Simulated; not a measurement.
**I: the effect of functional**

I:

```
I
1.0
     3.68287   -2.42654    0.00000
     3.68287    2.42654    0.00000
     0.00000    0.00000    9.92232
I
4
Direct
  0.64930 0.35070 0.38440
  0.14930 0.85070 0.11560
  0.35070 0.64930 0.61560
  0.85070 0.14930 0.88440
```

The cell isn't the ideal one: volume scaled by 1.04.

Alike in all runs:

```yaml
Program: an electronic-structure code
Task: single point
Potentials_or_basis: all-electron LAPW, scalar-relativistic
Cutoff: 244 eV (chosen from the basis error)
Basis_error_allowed: 0.002 eV/atom
k_mesh: 7 × 7 × 3
Occupations: fermi-dirac, width 0.05 eV
Spin: no spin polarisation
```

```csv
functional,gap on the mesh (eV),pressure (GPa),largest force (eV/Å)
LDA,1.16,-1.7,0.41
PBEsol,1.21,-0.8,0.44
r2SCAN,?,?,?
```

Q: What does the run with functional r2SCAN give?

A: gap on the mesh 1.51 eV; pressure 0.2 GPa; largest force 0.31 eV/Å.

Caveats: spin-orbit coupling is left out, which moves the levels of the heavy elements; an odd mesh through Γ misses points on the zone boundary, where band edges often lie.

Runs at the PBE level aren't shown here.

Wall times with 4 atoms in the input: LDA single point, 23 s on 2 threads of Arm Neoverse V2; r2SCAN single point, 28 s on 2 threads of Arm Neoverse V2; PBEsol single point, 34 s on 2 threads of Arm Neoverse V1. This isn't a like-for-like benchmark. The hosts were shared with other jobs. The program was a development build.
